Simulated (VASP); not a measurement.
Crystal: KNbO3.

```
Nb K O
1.0
     4.02918    0.00000    0.00000
     0.00000    4.02918    0.00000
     0.00000    0.00000    4.02918
Nb K O
1 1 3
Direct
  0.50000 0.50000 0.50000
  0.00000 0.00000 0.00000
  0.50000 0.50000 0.00000
  0.50000 0.00000 0.50000
  0.00000 0.50000 0.50000
```

Measurements of this composition are mostly on another form, of space group No. 38.

- Program: VASP 6.6.1
- Task: relaxation of cell and atoms
- Functional: LDA
- Potentials or basis: VASP PAW LDA potentials, release 64 (Nb_sv, K_sv, O)
- Cutoff: 600 eV
- k mesh: 5 × 5 × 5
- Occupations: fermi-dirac, width 0.05 eV
- Spin: no spin polarisation

At the start: pressure -10.2 GPa; volume 13.08 Å³/atom.

**Question.** How do energy, volume and symmetry change on relaxing?

**Answer.** Over 4 steps the energy falls by 23.9 meV/atom and the volume is 12.36 Å³/atom (-5.5 %); space group Pm-3m (No. 221, to 0.05 Å).

Step by step:
```tsv
step	energy change (eV)	largest force (eV/Å)	pressure (GPa)	volume (Å³)
1	0.0000	0.0000	-10.16	65.41
2	0.0636	0.0000	15.74	57.87
3	-0.1195	0.0000	-0.17	61.88
4	-0.1195	0.0000	0.06	61.81
```

Final structure:
```xyz
5
Lattice="3.9539 0.0000 0.0000 0.0000 3.9539 0.0000 0.0000 0.0000 3.9539" Properties=species:S:1:pos:R:3 pbc="T T T"
Nb    1.9769    1.9769    1.9769
K     0.0000    0.0000    0.0000
O     1.9769    1.9769    0.0000
O     1.9769    0.0000    1.9769
O     0.0000    1.9769    1.9769
```

Time and hardware: the LDA cell relaxation behind this (5 atoms in its input) took 36 s of wall time on one MPI rank of Intel Xeon Platinum 8488C (Sapphire Rapids). Launch command: `mpirun -np 1 vasp_std > vasp.out`. The host was shared, so the time is rough.
